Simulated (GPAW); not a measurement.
Runs of GPAW 26.7.0 on CdS (Hawleyite). Symmetry: F-43m, No. 216, cubic system. The conventional cell has a = 5.833 Å, b = 5.833 Å, c = 5.833 Å, α = 90.00°, β = 90.00°, γ = 90.00°. Around Cd (site symmetry -43m) lie 4 S at 2.53 Å. S (site symmetry -43m) is surrounded by 4 Cd at 2.53 Å. 

```tsv
cell	target pressure	gap on the mesh (eV)	pressure (GPa)
relaxed to 5 GPa	5 GPa	1.13	5.0
relaxed to 10 GPa	10 GPa	(b)	10.0
relaxed to 30 GPa	30 GPa	(a)	30.0
relaxed to 20 GPa	20 GPa	1.35	20.0
relaxed	-	1.00	0.0
relaxed to 2 GPa	2 GPa	1.06	2.1
```

Alike in all rows: task relaxation of cell and atoms; level PBEsol; potentials or basis PAW data sets generated in the run's folder for this functional, pw; no spin polarisation; k mesh 8 × 8 × 8; cutoff (eV) 600; smearing fermi-dirac 0.05 eV.

Q: Estimate the missing entries.

A: (a) 1.43; (b) 1.22.

Caveats: the real-space grid changes only in steps as the cell moves.

A k mesh can miss the band edges, and the runs leave out spin-orbit coupling on Cd.

Time and hardware: 6 timed runs behind this (PBEsol cell relaxation; inputs of 2 atoms) took 82 s to 2.4 min of wall time each (median 2.1 min), on one thread of Intel Xeon at 2.5 GHz (Skylake/Cascade Lake). The hosts were shared with other jobs, which can slow a run.
